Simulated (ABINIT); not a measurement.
BiO:

```
Bi O
1.0
     1.99990    1.15464    3.12233
    -1.99990    1.15464    3.12233
     0.00000   -2.30928    3.12233
Bi O
1 1
Direct
  0.00727 0.00727 0.00727
  0.26773 0.26773 0.26773
```

The cell comes from a database or a generator and needn't be the stable form of this composition.

Base run:

| Quantity | Value |
| --- | --- |
| Program | ABINIT 10.8.3 (patched build) |
| Functional | PBE |
| Potentials or basis | JTH PAW PBE v2.0 |
| Cutoff | 762 eV |
| k mesh | 8 × 8 × 8 |
| Occupations | fermi-dirac, width 0.05 eV |
| Spin | no spin polarisation |

Its results: band gap on the k mesh none (metal or under the smearing width); pressure -0.2 GPa; largest force 0.014 eV/Å.

Question: The run is repeated on the same cell with these changes: functional from PBE to r2SCAN. What comes out?

Answer: Band gap on the k mesh none (metal or under the smearing width); pressure -2.3 GPa; largest force 0.021 eV/Å.

Caveats: spin-orbit coupling is left out, which moves the levels of the heavy elements; an odd number of electrons without spin polarisation forces a metal; a magnetic or distorted state may lie lower; the PAW data sets were made with another functional, which shifts forces and pressure a little (some runs).

Wall times with 2 atoms in the input: PBE single point, 1.9 min; r2SCAN single point, 6.2 min. They ran on one thread of Arm Neoverse V1. Launch command: `abinit run.abi > log 2>&1`. Each time covers all that its run computed. The hosts were shared, so the times are rough.
